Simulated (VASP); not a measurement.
Here is a VASP 6.6.1 calculation.

Contents of INCAR:

```
SYSTEM = SnSb
ALGO     = Normal         ! electronic algorithm
CSHIFT   = 0.1          
EDIFF    = 1E-6           ! SCF threshold, eV
ENCUT    = 500            ! plane-wave cutoff, eV
GGA      = AM             ! functional
ISIF     = 2              ! what is computed and relaxed
ISMEAR   = 0              ! smearing method
LASPH    = .True.         ! aspherical terms in the spheres
LCHARG   = .False.        ! write CHGCAR
LOPTICS  = .True.         ! frequency-dependent dielectric function
LREAL    = .False.        ! projectors in reciprocal space
LWAVE    = .False.        ! write WAVECAR
NBANDS   = 52             ! bands
NEDOS    = 2000           ! points of the DOS
NELM     = 80             ! most SCF steps
PREC     = Accurate       ! precision mode
SIGMA    = 0.1            ! smearing width, eV
```

File KPOINTS:

```
k-points
0
Gamma
  8 8 8
  0 0 0
```

File POSCAR:

```
SnSb
4.3537
    0.494617149069      0.285567344167      0.820852928498
   -0.494617149069      0.285567344167      0.820852928498
    0.000000000000     -0.571134688311      0.820852928498
Sb Sn
1 1
Direct
    0.5067940000      0.5034040000      0.4940390000
   -0.0278190000      0.0178470000     -0.0013390000
```

Potentials or basis: VASP PAW PBE potentials, release 64 (Sb, Sn).

Command:

```console
$ cat potpaw_PBE.64/Sb/POTCAR potpaw_PBE.64/Sn/POTCAR > POTCAR
$ mpirun -np 1 vasp_std > vasp.out
```

(1) Predict the largest force.

(2) What does it give for the pressure?

(3) Estimate the band gap on the k mesh.

## Answers

(1) 0.252 eV/Å.

(2) -0.7 GPa.

(3) none (metal or under the smearing width).

Caveat: spectra need much finer meshes, so this one isn't converged; independent-particle spectra lack excitons; the intraband (Drude) part of a metal's response may be missing; the PAW data sets were made with another functional, which shifts forces and pressure a little.

Cost: the VASP run behind this (2 atoms in its input) needed 3 min of wall time on one MPI rank of Intel Xeon 6975P-C (Granite Rapids). The host was shared with other jobs, which can slow a run.
